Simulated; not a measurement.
## Calculated with an electronic-structure code: ZrC, settings compared

The command:

```bash
dft run input.yaml --threads 1 --pin off --max-ram 2560MiB --backend cpu --events-out ev --progress --plain --runs-dir out
```

Input:

```yaml
crystal:
  lattice:
    - [0.0, 2.3631445, 2.3631445]
    - [2.3631445, 0.0, 2.3631445]
    - [2.3631445, 2.3631445, 0.0]
  atoms:
    - { symbol: Zr, position: [0.0, 0.0, 0.0] }
    - { symbol: C, position: [0.5, 0.5, 0.5] }
  symmetry: { tolerance: 0.0003 }
kpoints:
  mp_grid: { grid: [7, 7, 7], shift: [0, 0, 0] }
magnetization:
  spin_polarized: false
scf:
  occupations: { method: fermi_dirac, width: 0.0324 }
hamiltonian:
  pseudopotentials: { kind: paw }
  xc: pbe
basis:
  ecutwfc: 420
output:
  forces: true
  stress: true
  eigenvalues: true
```

Origin of the cell: a database entry, scaled a little.

Output of this run (shortened):

```
Pseudopotentials: kind: paw
Pseudopotential: Zr, paw, valence charge 12, recommended cutoff 420 eV (normal), Zr.paw
Pseudopotential: C, paw, valence charge 4, recommended cutoff 420 eV (normal), C.paw
Functional definition: PBE
  exchange = pbe_x(kappa = kappa, mu = beta*pi^2/3)
  correlation = pbe_c(beta = beta)
Crystal: 2 atoms, lattice volume = 26.394 Å³
Basis set: ecut = 420 eV, 531 PW (Γ), exchange–correlation on 48×48×48 points (8 copies of the dense FFT grid, shifted against one another)
Bands: 12, of which v1, the nominal top of the filled ones, is band 8 counted from 1 (7 counted from 0)
Symmetry: 48 space group operations
Space group: Fm-3m (ITA 225), of the structure as read, at distance tolerance 8.9e-4 Å
k-points: 20 of 343
[… 4 lines left out …]
Initial density: superposition of atomic densities (neutral atoms: chi_scale 0, normalization atom), corrected by the library's trained network
Functional: x = pbe(κ = 0.804, μ = 0.219515), c = pbe(β = 0.066725)
SCF iter   1: F=—  HF=-4436.489233 eV  Δρ=1.72e-3  dr2=8.74e-4
SCF iter   2: F=—  HF=-4436.488740 eV  Δρ=6.04e-4  dr2=7.09e-5
SCF iter   3: F=—  HF=-4436.488746 eV  Δρ=1.40e-4  dr2=1.65e-6
SCF iter   4: F=-4436.488747 eV  HF=-4436.488747 eV  Δρ=3.25e-5  dr2=7.77e-8
SCF iter   5: F=-4436.488747 eV  HF=-4436.488747 eV  Δρ=6.10e-6  dr2=4.88e-9
SCF iter   6: F=-4436.488747 eV  HF=-4436.488747 eV  Δρ=4.30e-7  dr2=2.05e-11
SCF 1 converged in 6 iterations: F = -4436.488747 eV  dr2 = 2.05e-11
SCF converged after 6 iterations
Free energy (F): -4436.488747 eV
Harris-Foulkes:  -4436.488747 eV  (|F-HF|=5.46e-12)
Internal energy: -4436.486707 eV  (E = F + TS)
E sigma→0 (E₀):  -4436.487727 eV
Entropy (-TS):   -0.002040 eV (-1.020 meV/atom)
Fermi energy:    14.533772 eV
--- Per-component energies (eV) ---
  E_band       = -53.368858
  E_kinetic    = 421.463723
  E_local      = -603.255330  (includes V_loc(G=0)·N_el)
  E_nonlocal   = 104.318255
  E_hartree    = 180.885468
  E_xc         = -211.091553
  E_vxc        = -252.319756  (∫ρ·V_xc dr)
  E_paw        = -3051.941695  (= ΣΔE_a)
  E_vpaw       = -85.346788  (= ΣTr[D̂ρ^β])
  E_aug_tail   = 0.000038  (compensation charges beyond the density's cutoff)
  E_ewald      = -1276.865613
  E_smearing   = -0.002040  (= −TS)
  Σ components = -4436.488747   (vs F -4436.488747, Δ=0.00e0)
--- Forces (eV/Å), atoms counted from 1 ---
  atom   1  Zr    -0.000000     0.000000     0.000000
  atom   2  C      0.000000    -0.000000     0.000000
  max |Σ_I F_I| component: 0.0 eV/Å
--- Stress (GPa, compression-positive) ---
       -2.475669      -0.000000      -0.000000
        0.000000      -2.475669       0.000000
        0.000000      -0.000000      -2.475669
  P = ⅓ Tr σ = -2.4757 GPa (-24.757 kbar)
```

The same input was run again with these changes:

1. `hamiltonian.xc` pbe → rpbe; `basis.ecutrho_ratio` default → 6
2. `hamiltonian.xc` pbe → revpbe; `scf.n_extra_bands` default → 16; `basis.ecutwfc` 420 → "200 eV"
3. `scf.lower_state_search` default → light; `basis.ecutwfc` 420 → "500 eV"
4. `scf.n_extra_bands` default → 0; `scf.occupations` { method: fermi_dirac, width: 0.0324 } → { method: fermi_dirac, width: 0.3 }; `scf.max_iter` default → 80

| run | end | SCF iterations | P (GPa) | max force component (eV/Å) | moment (μB) | ΔE(σ→0) (meV/atom) |
| --- | --- | --- | --- | --- | --- | --- |
| base | converged | 6 | -2.48 | 0.000 | – | 0 |
| 1 | converged | 6 | 0.79 | 0.000 | – | – |
| 2 | converged | 6 | -6.35 | 0.000 | – | – |
| 3 | converged | 6 | -2.47 | 0.000 | – | -1.47 |
| 4 | input refused | 0 | – | – | – | – |

Energies are compared only where functional, datasets, charge and starting cell are the same.

Not properties of the system: run 2 (too coarse or loose: `basis.ecutwfc` = "200 eV").

Caveats of the base run: no moments, though an odd count or open d shells may carry them; the k mesh is coarse if the cell is a metal.

Run 1: forces of this functional can be a tenth off on datasets made under PBE.
Run 2: forces of this functional can be a tenth off on datasets made under PBE; the cutoff lies below the datasets' advice.

Time of the base run: 0.58 s of wall time on 1 CPU thread(s) of a shared host, from the program's own first density.
